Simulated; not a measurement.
# ScAg (Pm-3m), two-dimensional strain map

Method: DFT PBEsol, scalar-relativistic, plane waves, PAW. Settings: plane waves to 420 eV, k-mesh 14×14×14 (Γ-centred), Gaussian smearing 0.15 eV. No spin polarisation. Energies are free energies at this smearing, counted from the undisturbed cell; pressure is positive in compression.

The starting cell (as given, not relaxed at this level; it stands at -2.2 GPa, and it needn't be the usual structure):

```
Sc Ag
1.0
     3.41200    0.00000    0.00000
     0.00000    3.41200    0.00000
     0.00000    0.00000    3.41200
Sc Ag
1 1
Direct
  0.50000 0.50000 0.50000
  0.00000 0.00000 0.00000
```

The cell is strained by p along both x and y and by q along z, fractional coordinates fixed. Points are written (p, q).

Energy above the undisturbed cell in meV/atom (a dash: not computed):

| p \ q | -0.050 | 0.000 | 0.050 |
| --- | --- | --- | --- |
| -0.050 | 96.9 | 33.8 | 13.4 |
| 0.000 | 3.7 | 0.0 | 28.6 |
| 0.050 | 40.1 | 75.9 | – |

Pressure in GPa:

| p \ q | -0.050 | 0.000 | 0.050 |
| --- | --- | --- | --- |
| -0.050 | 15.5 | 8.3 | 2.6 |
| 0.000 | 2.5 | -2.2 | -5.8 |
| 0.050 | -5.6 | -8.5 | – |

Cost: 8 of the runs behind this (PBEsol single point; inputs of 2 atoms) needed 2.9 to 8 s of wall time each (median 6.8 s), on one thread (processor not recorded). Launch command: `dft run input.yaml --threads 1 --pin off --max-ram 1228MiB --backend cpu --events-out ev --progress --plain --runs-dir out`. The program was a development build.
